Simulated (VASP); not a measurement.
# Al3Pt2 (P-3m1) in VASP: a series of runs

The runs below take Al3Pt2 through single point, relaxation of cell and atoms, with PBE.

Everything below comes from runs of VASP 6.6.1. Logs are shortened: lines on timing, memory, paths and dates and some standing lists are left out, and cuts for length are marked.

### Step 1. The crystal as given

The structure is trigonal, space group P-3m1 (No. 164). The conventional cell has a = 4.245 Å, b = 4.245 Å, c = 5.228 Å, α = 90.00°, β = 90.00°, γ = 120.00°. Al (site symmetry -3m) is surrounded by 6 Pt at 2.60 Å. Al (site symmetry 3m) is surrounded by 5 Pt at 2.51 to 2.72 Å. Pt (site symmetry 3m) has 8 Al at 2.51 to 2.72 Å as nearest neighbours.

The cell comes from a database or a generator and needn't be the stable form of this composition.

### Step 2. Single point, PBE

File INCAR:

```
PREC = Accurate
ENCUT = 520
EDIFF = 1E-6
ISMEAR = 0
SIGMA = 0.1
LREAL = False
LASPH = True
NELM = 100
ALGO = Normal
ISIF = 2
LWAVE = False
LCHARG = False
GGA = PE
NBANDS = 22
```

File KPOINTS:

```
regular mesh
0
Gamma
  6 6 4
```

File POSCAR:

```
Al3Pt2
1.0
    4.2453785528      0.0000000000      0.0000000000
   -2.1226892764      3.6766056754      0.0000000000
    0.0000000000      0.0000000000      5.2279474584
Al Pt
3 2
Direct
    0.0000000000      0.0000000000      0.0000000000
    0.3333333333      0.6666666667      0.6470349696
    0.6666666667      0.3333333333      0.3529650304
    0.3333333333      0.6666666667      0.1672073738
    0.6666666667      0.3333333333      0.8327926262
```

Potentials or basis: VASP PAW PBE potentials, release 64 (Al, Pt).

Run with:

```bash
$ cat potpaw_PBE.64/Al/POTCAR potpaw_PBE.64/Pt/POTCAR > POTCAR
$ mpirun -np 1 vasp_std > vasp.out
```

OUTCAR:

```text
PREC = Accurate
   ENCUT = 520
   EDIFF = 1E-6
   ISMEAR = 0
   LREAL = False
   LASPH = True
   NELM = 100
   ISIF = 2
   GGA = PE

 ion  position               nearest neighbor table
   1  0.000  0.000  0.000-   4 2.60   5 2.60   4 2.60   5 2.60   5 2.60   4 2.60   2 3.07   3 3.07
                             2 3.07   3 3.07   2 3.07   3 3.07
   2  0.333  0.667  0.647-   4 2.51   5 2.64   5 2.64   5 2.64   4 2.72   3 2.89   3 2.89   3 2.89
                             1 3.07   1 3.07   1 3.07
   3  0.667  0.333  0.353-   5 2.51   4 2.64   4 2.64   4 2.64   5 2.72   2 2.89   2 2.89   2 2.89
                             1 3.07   1 3.07   1 3.07
   4  0.333  0.667  0.167-   2 2.51   1 2.60   1 2.60   1 2.60   3 2.64   3 2.64   3 2.64   2 2.72
                             5 3.01   5 3.01   5 3.01
   5  0.667  0.333  0.833-   3 2.51   1 2.60   1 2.60   1 2.60   2 2.64   2 2.64   2 2.64   3 2.72
                             4 3.01   4 3.01   4 3.01

  LATTYP: Found a hexagonal cell.
 ALAT       =     4.2453785528
 C/A-ratio  =     1.2314443561

  Lattice vectors:

 A1 = (   4.2453785528,   0.0000000000,   0.0000000000)
 A2 = (  -2.1226892764,   3.6766056754,   0.0000000000)
 A3 = (   0.0000000000,   0.0000000000,   5.2279474584)

Analysis of symmetry for initial positions (statically):
=====================================================================
 Subroutine PRICEL returns:
 Original cell was already a primitive cell.

 Routine SETGRP: Setting up the symmetry group for a
 hexagonal supercell.

 Subroutine GETGRP returns: Found 12 space group operations
 (whereof 12 operations were pure point group operations)
 out of a pool of 24 trial point group operations.

The static configuration has the point symmetry D_3d.

Analysis of symmetry for dynamics (positions and initial velocities):
=====================================================================
 Subroutine PRICEL returns:
 Original cell was already a primitive cell.

 Routine SETGRP: Setting up the symmetry group for a
 hexagonal supercell.

 Subroutine GETGRP returns: Found 12 space group operations
 (whereof 12 operations were pure point group operations)
 out of a pool of 24 trial point group operations.

The dynamic configuration has the point symmetry D_3d.

 Subroutine INISYM returns: Found 12 space group operations
 (whereof 12 operations are pure point group operations),
 and found     1 'primitive' translations

----------------------------------------------------------------------------------------

                                     Primitive cell

  volume of cell :      81.6009

  direct lattice vectors                    reciprocal lattice vectors
     4.245378553  0.000000000  0.000000000     0.235550255  0.135995003  0.000000000
    -2.122689276  3.676605675  0.000000000     0.000000000  0.271990006  0.000000000
     0.000000000  0.000000000  5.227947458     0.000000000  0.000000000  0.191279658

  length of vectors
     4.245378553  4.245378553  5.227947458     0.271990006  0.271990006  0.191279658

  position of ions in fractional coordinates (direct lattice)
     0.000000000  0.000000000  0.000000000
     0.333333333  0.666666667  0.647034970
     0.666666667  0.333333333  0.352965030
     0.333333333  0.666666667  0.167207374
     0.666666667  0.333333333  0.832792626

  ion indices of the primitive-cell ions
   primitive index   ion index
                 1           1
                 2           2
                 3           3
                 4           4
                 5           5

----------------------------------------------------------------------------------------

 KPOINTS: regular mesh

Automatic generation of k-mesh.
 Grid dimensions read from file:
 generate k-points for:    6    6    4

 Generating k-lattice:

  Cartesian coordinates                     Fractional coordinates (reciprocal lattice)
     0.039258376  0.022665834  0.000000000     0.166666667  0.000000000  0.000000000
     0.000000000  0.045331668  0.000000000     0.000000000  0.166666667  0.000000000
     0.000000000  0.000000000  0.047819914     0.000000000  0.000000000  0.250000000

  Length of vectors
     0.045331668  0.045331668  0.047819914

  Shift w.r.t. Gamma in fractional coordinates (k-lattice)
     0.000000000  0.000000000  0.000000000

 Subroutine IBZKPT returns following result:
 ===========================================

 Found     24 irreducible k-points:

 Following reciprocal coordinates:
            Coordinates               Weight
  0.000000  0.000000  0.000000      1.000000
  0.166667  0.000000  0.000000      6.000000
  0.333333 -0.000000  0.000000      6.000000
  0.500000 -0.000000  0.000000      3.000000
  0.166667  0.166667  0.000000      6.000000
  0.333333  0.166667  0.000000     12.000000
[... 16 lines left out ...]
  0.333333  0.166667  0.500000     12.000000
  0.333333  0.333333  0.500000      2.000000
   k-points           NKPTS =     24   k-points in BZ     NKDIM =     24   number of bands    NBANDS=     22
   number of dos      NEDOS =    301   number of ions     NIONS =      5
   total plane-waves  NPLWV =  40960
   dimension x,y,z NGX =    32 NGY =   32 NGZ =   40
   dimension x,y,z NGXF=    64 NGYF=   64 NGZF=   80
   ions per type =               3   2
   NGX,Y,Z   is equivalent  to a cutoff of  12.53, 12.53, 12.72 a.u.
   NGXF,Y,Z  is equivalent  to a cutoff of  25.06, 25.06, 25.44 a.u.
 SYSTEM =  unknown system
   PREC   = accura    normal or accurate (medium, high low for compatibility)
   ISTART =      0    job   : 0-new  1-cont  2-samecut
   ICHARG =      2    charge: 1-file 2-atom 10-const
   ISPIN  =      1    spin polarized calculation?
   LNONCOLLINEAR =      F non collinear calculations
   LSORBIT =      F    spin-orbit coupling
   LASPH  =      T    aspherical Exc in radial PAW
   ENCUT  =  520.0 eV  38.22 Ry    6.18 a.u.   7.89  7.89  9.72*2*pi/ulx,y,z
   NELM   =    100;   NELMIN=  2; NELMDL= -5     # of ELM steps
   EDIFF  = 0.1E-05   stopping-criterion for ELM
   LREAL  =      F    real-space projection
   EDIFFG = 0.1E-04   stopping-criterion for IOM
   NSW    =      0    number of steps for IOM
   IBRION =     -1    ionic relax: 0-MD 1-quasi-New 2-CG
   NFREE  =      0    steps in history (QN), initial steepest desc. (CG)
   ISIF   =      2    stress and relaxation
   ISYM   =      2    0-nonsym 1-usesym 2-fastsym
   POTIM  = 0.5000    time-step for ionic-motion
   TEBEG  =    0.0;   TEEND  =   0.0 temperature during run
   PSTRESS=    0.0 pullay stress
   NELECT =      29.0000    total number of electrons
   NUPDOWN=      -1.0000    fix difference up-down
   EMIN   =  10.00;   EMAX   =-10.00  energy-range for DOS
   EFERMI =   0.00;   METHOD = LEGACY
   ISMEAR =     0;   SIGMA  =   0.10  broadening in eV -4-tet -1-fermi 0-gaus
   EFERMI_NEDOS =   21; number of points for ismear=-14 and -15
   IALGO  =     38    algorithm
   IMIX   =      4    mixing-type and parameters
     AMIX     =   0.40;   BMIX     =  1.00
     AMIX_MAG =   1.60;   BMIX_MAG =  1.00
  volume/ion in A,a.u.               =      16.32       110.13
  Fermi-wavevector in a.u.,A,eV,Ry     =   1.159603  2.191332 18.295465  1.344679
  Thomas-Fermi vector in A             =   2.296194
   LORBIT       =      0    0 simple, 1 ext, 2 COOP (PROOUT), +10 PAW based schemes
   GGA     = PE    functional components
   LHFCALC =     F    Hartree Fock is set to
   AEXX    =    0.0000 exact exchange contribution
   IVDW    =     0    specifies the selected vdW correction
   LEPSILON=     F    determine dielectric tensor
   LRPA    =     F    only Hartree local field effects (RPA)
 non-spin polarized calculation
 Gauss-broadening in eV      SIGMA  =   0.10
  energy-cutoff  :      520.00
  volume of cell :       81.60
 maximum number of plane-waves:      2220
   NGX = 15   NGY = 15   NGZ = 19

 number of electron      29.0000000 magnetization

 Free energy of the ion-electron system (eV)
  ---------------------------------------------------
  ext. energy  EPLUGINS =         0.00000000
  ---------------------------------------------------
  free energy    TOTEN  =       -28.39851561 eV

  energy without entropy =      -28.39101167  energy(sigma->0) =      -28.39476364

 E-fermi :   9.1338     XC(G=0): -11.1665

 val. band max:        9.0887670194   @ k =   0.0000   0.0000   0.2500
 cond. band min:       9.1675534495   @ k =   0.1667   0.1667   0.2500
 fundamental gap:      0.0787864301
 Fermi energy:         9.1338103559

 k-point     1 :       0.0000    0.0000    0.0000
  band No.  band energies     occupation
      1      -1.8967      2.00000
      2       2.0105      2.00000
      3       3.2354      2.00000
      4       3.3003      2.00000
      5       3.3003      2.00000
      6       3.9506      2.00000
[... 14 lines left out ...]
     21      14.4133      0.00000
     22      14.4341      0.00000

 k-point     2 :       0.1667    0.0000    0.0000
  band No.  band energies     occupation
      1      -1.5576      2.00000
      2       2.1682      2.00000
      3       2.7015      2.00000
      4       3.4987      2.00000
      5       3.7789      2.00000
      6       3.8927      2.00000
[... 14 lines left out ...]
     21      14.2974      0.00000
     22      14.5115      0.00000

 k-point     3 :       0.3333   -0.0000    0.0000
  band No.  band energies     occupation
      1      -0.5973      2.00000
      2       2.1111      2.00000
      3       2.3724      2.00000
      4       3.5421      2.00000
      5       3.8813      2.00000
      6       4.1075      2.00000
[... 14 lines left out ...]
     21      14.6740      0.00000
     22      15.0151      0.00000
[... 476 lines left out ...]
 k-point    23 :       0.3333    0.1667    0.5000
  band No.  band energies     occupation
      1       1.1337      2.00000
      2       1.7939      2.00000
      3       2.4674      2.00000
      4       2.9972      2.00000
      5       3.3849      2.00000
      6       4.0288      2.00000
[... 14 lines left out ...]
     21      15.8174      0.00000
     22      16.3210      0.00000

 k-point    24 :       0.3333    0.3333    0.5000
  band No.  band energies     occupation
      1       2.0354      2.00000
      2       2.3478      2.00000
      3       2.3478      2.00000
      4       2.6950      2.00000
      5       2.6950      2.00000
      6       3.7647      2.00000
[... 14 lines left out ...]
     21      16.0115      0.00000
     22      16.6991      0.00000

------------------------ aborting loop because EDIFF is reached ----------------------------------------

  FORCE on cell =-STRESS in cart. coord.  units (eV):
  Direction    XX          YY          ZZ          XY          YZ          ZX
  --------------------------------------------------------------------------------------
  -------------------------------------------------------------------------------------
  Total       -0.1077085     -0.1077085     -0.1615198      0.0000000      0.0000000      0.0000000
  in kB       -2.1147834     -2.1147834     -3.1713325      0.0000000      0.0000000      0.0000000
  external PRESSURE =      -2.4669664 kB  Pullay stress =       0.0000000 kB

 VOLUME and BASIS-vectors are now :
 -----------------------------------------------------------------------------
  energy-cutoff  :      520.00
  volume of cell :       81.60
      direct lattice vectors                 reciprocal lattice vectors
     4.245378553  0.000000000  0.000000000     0.235550255  0.135995003  0.000000000
    -2.122689276  3.676605675  0.000000000     0.000000000  0.271990006  0.000000000
     0.000000000  0.000000000  5.227947458     0.000000000  0.000000000  0.191279658

 POSITION                                       TOTAL-FORCE (eV/Angst)
 -----------------------------------------------------------------------------------
      0.00000      0.00000      0.00000        -0.000000      0.000000      0.000000
     -0.00000      2.45107      3.38266        -0.000000      0.000000      0.006476
      2.12269      1.22554      1.84528         0.000000     -0.000000     -0.006476
     -0.00000      2.45107      0.87415        -0.000000      0.000000     -0.007707
      2.12269      1.22554      4.35380         0.000000     -0.000000      0.007707
 -----------------------------------------------------------------------------------
    total drift:                               -0.000000      0.000000      0.000000

  FREE ENERGIE OF THE ION-ELECTRON SYSTEM (eV)
  ---------------------------------------------------
  free  energy   TOTEN  =       -28.3985156108 eV

  energy  without entropy=      -28.3910116676  energy(sigma->0) =      -28.39476364
```

Wall time 24 s (1 thread of Intel Xeon Platinum 8488C (Sapphire Rapids), shared host); peak memory 0.2 GiB.

Results:

```
Free energy            : -28.3985 eV
Pressure               : -0.2 GPa
Largest force          : 0.008 eV/Å
Band gap on the k mesh : none (metal or under the smearing width)
```

Forces in eV/Å, atoms in the order of the input:
```
Al   0.000  0.000  0.000
Al   0.000  0.000  0.006
Al   0.000  0.000 -0.006
Pt   0.000  0.000 -0.008
Pt   0.000  0.000  0.008
```

Spin-orbit coupling is left out, which matters for the levels of Pt.

### Step 3. Relaxation of cell and atoms, PBE

This run uses another cell than the first one, of 15.91 Å³/atom, 0.975 times its volume.

File INCAR:

```
SYSTEM = Al3Pt2
PREC = Accurate
ENCUT = 600
EDIFF = 1E-6
ISMEAR = 0
SIGMA = 0.1
LREAL = .False.
LASPH = .True.
NELM = 100
ALGO = Fast
ISIF = 3
LWAVE = .False.
LCHARG = .False.
GGA = PE
IBRION = 2
NSW = 60
EDIFFG = -0.04
```

File KPOINTS:

```
regular mesh
0
Gamma
  6 6 4
  0 0 0
```

File POSCAR:

```
Al3Pt2
1.0
    4.2071400000      0.0000000000      0.0000000000
   -2.1035700000      3.6434900000      0.0000000000
    0.0000000000      0.0000000000      5.1889620000
Al Pt
3 2
Direct
    0.0000000000      0.0000000000      0.0000000000
    0.3333330000      0.6666670000      0.6468300000
    0.6666670000      0.3333330000      0.3531700000
    0.3333330000      0.6666670000      0.1661260000
    0.6666670000      0.3333330000      0.8338750000
```

Potentials or basis: VASP PAW PBE potentials, release 64 (Al, Pt).

Run with:

```bash
$ cat potpaw_PBE.64/Al/POTCAR potpaw_PBE.64/Pt/POTCAR > POTCAR
$ mpirun -np 1 vasp_std > vasp.out
```

OUTCAR:

```text
SYSTEM = Al3Pt2
   PREC = Accurate
   ENCUT = 600
   EDIFF = 1E-6
   ISMEAR = 0
   LREAL = .False.
   LASPH = .True.
   NELM = 100
   ISIF = 3
   GGA = PE
   IBRION = 2
   NSW = 60
   EDIFFG = -0.04

 ion  position               nearest neighbor table
   1  0.000  0.000  0.000-   5 2.58   4 2.58   5 2.58   5 2.58   4 2.58   4 2.58   2 3.04   3 3.04
                             2 3.04   3 3.04   2 3.04   3 3.04
   2  0.333  0.667  0.647-   4 2.49   5 2.62   5 2.62   5 2.62   4 2.69   3 2.87   3 2.87   3 2.87
                             1 3.04   1 3.04   1 3.04
   3  0.667  0.333  0.353-   5 2.49   4 2.62   4 2.62   4 2.62   5 2.69   2 2.87   2 2.87   2 2.87
                             1 3.04   1 3.04   1 3.04
   4  0.333  0.667  0.166-   2 2.49   1 2.58   1 2.58   1 2.58   3 2.62   3 2.62   3 2.62   2 2.69
                             5 2.98   5 2.98   5 2.98
   5  0.667  0.333  0.834-   3 2.49   1 2.58   1 2.58   1 2.58   2 2.62   2 2.62   2 2.62   3 2.69
                             4 2.98   4 2.98   4 2.98

  LATTYP: Found a hexagonal cell.
 ALAT       =     4.2071400000
 C/A-ratio  =     1.2333704132

  Lattice vectors:

 A1 = (   4.2071400000,   0.0000000000,   0.0000000000)
 A2 = (  -2.1035700000,   3.6434900000,   0.0000000000)
 A3 = (   0.0000000000,   0.0000000000,   5.1889620000)

Analysis of symmetry for initial positions (statically):
[... 175 lines left out ...]
 Free energy of the ion-electron system (eV)
  ---------------------------------------------------
  ext. energy  EPLUGINS =         0.00000000
  ---------------------------------------------------
  free energy    TOTEN  =       -28.37488264 eV

  energy without entropy =      -28.36715935  energy(sigma->0) =      -28.37102099

------------------------ aborting loop because EDIFF is reached ----------------------------------------

  FORCE on cell =-STRESS in cart. coord.  units (eV):
  Direction    XX          YY          ZZ          XY          YZ          ZX
  --------------------------------------------------------------------------------------
  -------------------------------------------------------------------------------------
  Total        2.0112894      2.0112893      1.8693180      0.0000000      0.0000000      0.0000000
  in kB       40.5135329     40.5135303     37.6537931      0.0000000      0.0000000      0.0000000
  external PRESSURE =      39.5602854 kB  Pullay stress =       0.0000000 kB
[... 143 lines left out ...]
--------------------------------------- Ionic step        5  -------------------------------------------

 number of electron      29.0000000 magnetization

 Free energy of the ion-electron system (eV)
  ---------------------------------------------------
  ext. energy  EPLUGINS =         0.00000000
  ---------------------------------------------------
  free energy    TOTEN  =       -28.39822282 eV

  energy without entropy =      -28.39068065  energy(sigma->0) =      -28.39445174

 E-fermi :   9.1584     XC(G=0): -11.1746

 val. band max:        9.1225012531   @ k =   0.0000   0.0000   0.2500
 cond. band min:       9.1912315059   @ k =   0.1667   0.1667   0.2500
 fundamental gap:      0.0687302529
 Fermi energy:         9.1584474320

 k-point     1 :       0.0000    0.0000    0.0000
  band No.  band energies     occupation
      1      -1.8873      2.00000
      2       2.0267      2.00000
      3       3.2473      2.00000
      4       3.3103      2.00000
      5       3.3103      2.00000
      6       3.9599      2.00000
[... 525 lines left out ...]
  FREE ENERGIE OF THE ION-ELECTRON SYSTEM (eV)
  ---------------------------------------------------
  free  energy   TOTEN  =       -28.3982228196 eV

  energy  without entropy=      -28.3906806524  energy(sigma->0) =      -28.39445174

 reached required accuracy - stopping structural energy minimisation
```

Wall time 1.9 min (1 thread of Intel Xeon Platinum 8488C (Sapphire Rapids), shared host); peak memory 0.25 GiB.

Results:

```
Free energy                            : -28.3982 eV
Relaxed volume                         : 16.29 Å³/atom
Relaxed cell                           : a = 4.244 Å, b = 4.244 Å, c = 5.222 Å, α = 90.00°, β = 90.00°, γ = 120.00°
Space group after relaxing (to 0.05 Å) : P-3m1 (No. 164)
Energy gained by relaxing              : 4.7 meV/atom
Ionic steps                            : 5
Pressure after relaxing                : 0.0 GPa
Largest force after relaxing           : 0.020 eV/Å
Band gap on the k mesh                 : none (metal or under the smearing width)
```

Forces on the atoms (eV/Å):
```
Al   0.000  0.000  0.000
Al   0.000  0.000  0.020
Al   0.000  0.000 -0.020
Pt   0.000  0.000  0.004
Pt   0.000  0.000 -0.004
```

The path:
```tsv
step	energy change (eV)	largest force (eV/Å)	pressure (GPa)	volume (Å³)
1	0.0000	0.0666	3.96	79.54
2	0.0168	0.0614	-4.71	84.15
3	-0.0231	0.0515	-0.05	81.49
4	-0.0231	0.0519	0.00	81.45
5	-0.0233	0.0201	0.05	81.46
```

Final structure:
```
Al Pt
1.0
     4.24397    0.00000    0.00000
    -2.12199    3.67539    0.00000
     0.00000    0.00000    5.22211
Al Pt
3 2
Direct
  0.00000 0.00000 0.00000
  0.33333 0.66667 0.64671
  0.66667 0.33333 0.35329
  0.33333 0.66667 0.16682
  0.66667 0.33333 0.83319
```

[end of part 1 of 2]
